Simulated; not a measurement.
**Smearing, entropy and the zero-width energy in TiSi**

The calculation used an electronic-structure code, DFT PBE, scalar-relativistic, plane waves, PAW.

```
Ti Si
1.0
     1.81618   -2.11762    0.00000
     1.81618    2.11762    0.00000
     0.00000    0.00000    3.80393
Ti Si
1 1
Direct
  0.50000 0.50000 0.00000
  0.00000 0.00000 0.50000
```

```json
{"plane-wave cutoff": "420 eV", "Γ-centred k-mesh": "16×16×12", "spin treatment": "unpolarised"}
```

The same metal under several smearings of width σ, on one mesh. F is the free energy, TS the smearing's entropy term for the cell of 2 atoms, and E = F + TS. Gaussian occupations are ½ erfc[(ε − μ)/σ], and N counts both spins.

```csv
rule,σ (eV),F − F(narrowest) (meV/atom),TS (meV/cell)
Fermi–Dirac,0.01,0.000,0.570
Fermi–Dirac,0.05,-2.526,9.863
Gaussian,0.05,-0.364,1.795
Gaussian,0.1,-1.567,6.079
Gaussian,0.3,-13.593,55.051
Gaussian,0.5,-38.861,162.707
```

Question: For a density of states N (both spins) that is flat over the smeared range, TS = Nσ²/2 (Gaussian) and (π²/3)Nσ² (Fermi–Dirac). What N does each run give?

Answer:
```tsv
rule	σ (eV)	N (states/eV a cell)
Fermi–Dirac	0.01	1.73
Fermi–Dirac	0.05	1.20
Gaussian	0.05	1.44
Gaussian	0.1	1.22
Gaussian	0.3	1.22
Gaussian	0.5	1.30
```

Equal entropy needs σ_Gauss = π√(2/3) σ_FD = 2.57 σ_FD, so a Fermi–Dirac width acts like a Gaussian one 2.57 times as large. At moderate widths N lies between 1.20 and 1.44. The drift shows structure in the density of states within the smeared window (a rise with width points to a dip at the Fermi level, a fall to a peak or a steep flank), or a mesh too coarse for the narrower widths. At the narrowest widths only the few mesh levels within σ of μ count, so N can scatter there.

Question: To second order F = E0 − TS/2 and E = E0 + TS/2. How well does E0 = (E + F)/2 undo the smearing?

Answer:
| rule | σ (eV) | F − E0(narrowest) (meV/atom) | (E + F)/2 − E0(narrowest) (meV/atom) |
| --- | --- | --- | --- |
| Fermi–Dirac | 0.01 | -0.14 | 0.00 |
| Fermi–Dirac | 0.05 | -2.67 | -0.20 |
| Gaussian | 0.05 | -0.51 | -0.06 |
| Gaussian | 0.1 | -1.71 | -0.19 |
| Gaussian | 0.3 | -13.74 | 0.03 |
| Gaussian | 0.5 | -39.00 | 1.67 |

At Gaussian 0.3 eV the free energy is off by -13.74 meV/atom and the mean by 0.03. What remains is of order σ⁴ plus the mesh error of the narrowest run, which is no exact reference. Forces and stress are derivatives of F, not of E0, so they keep the σ² error.

7 further runs of this set aren't shown.

The entropy shows a metal whose density of states is nearly flat on average around the Fermi level, and the rise from 1.22 to 1.30 states/eV between the two widest Gaussians suggests that the wider window takes in denser states on either side. These are probably mainly Ti 3d states mixed with Si 3p, with the Fermi level in a shallow depression between more bonding and more antibonding states.

The same upward curvature explains why the mean energy overshoots by 1.67 meV/atom at the largest width: the entropy then grows faster than σ², and half of it overcorrects the free energy. The near-perfect 0.03 at 0.3 eV is therefore probably a partial cancellation between this positive term and a reference lying slightly too high, as the negative values of the mean at smaller widths suggest. It doesn't make that width more accurate than 0.1 eV. The two-atom cell is also not the FeB-type structure known for TiSi, so its density of states shouldn't be carried over to that compound.

Timing: 6 timed runs behind this (PBE single point; inputs of 2 atoms) took 2.5 to 3 s of wall time each (median 2.6 s), on 2 threads (processor not recorded). The program was a development build.
